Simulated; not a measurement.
The system is LaSb.

```
La Sb
1.0
     0.00000    3.24500    3.24500
     3.24500    0.00000    3.24500
     3.24500    3.24500    0.00000
La Sb
1 1
Cartesian
  0.0000 0.0000 0.0000
  3.2450 3.2450 3.2450
```

* Program: an electronic-structure code
* Task: relaxation of cell and atoms
* Functional: PBEsol
* Dispersion: D4
* Potentials or basis: all-electron LAPW, scalar-relativistic
* Basis error allowed: 0.001 eV/atom
* k mesh: 7 × 7 × 7
* Occupations: fermi-dirac, width 0.05 eV
* Spin: no spin polarisation

At the start: volume 34.17 Å³/atom.

Problem. Where does the relaxation end?

Solution. Over 5 steps the energy falls by 7.8 meV/atom and the volume is 32.97 Å³/atom (-3.5 %); space group Fm-3m (No. 225, to 0.05 Å).

The path:
```tsv
step	energy change (eV)	largest force (eV/Å)	volume (Å³)
1	0.0000	0.0000	68.34
2	-0.0079	0.0000	64.32
3	-0.0155	0.0000	66.02
4	-0.0155	0.0000	65.93
5	-0.0155	0.0000	65.93
```

Final structure:
```xyz
2
Lattice="0.0000 3.2064 3.2064 3.2064 0.0000 3.2064 3.2064 3.2064 0.0000" Properties=species:S:1:pos:R:3 pbc="T T T"
La    0.0000    0.0000    0.0000
Sb    3.2064    3.2064    3.2064
```

Cost: the PBEsol+D4 cell relaxation behind this (2 atoms in its input) took 19 s of wall time on 2 threads of Arm Neoverse N1, with a peak memory of 0.3 GiB. The host was shared, so the time is rough. The program was a development build.
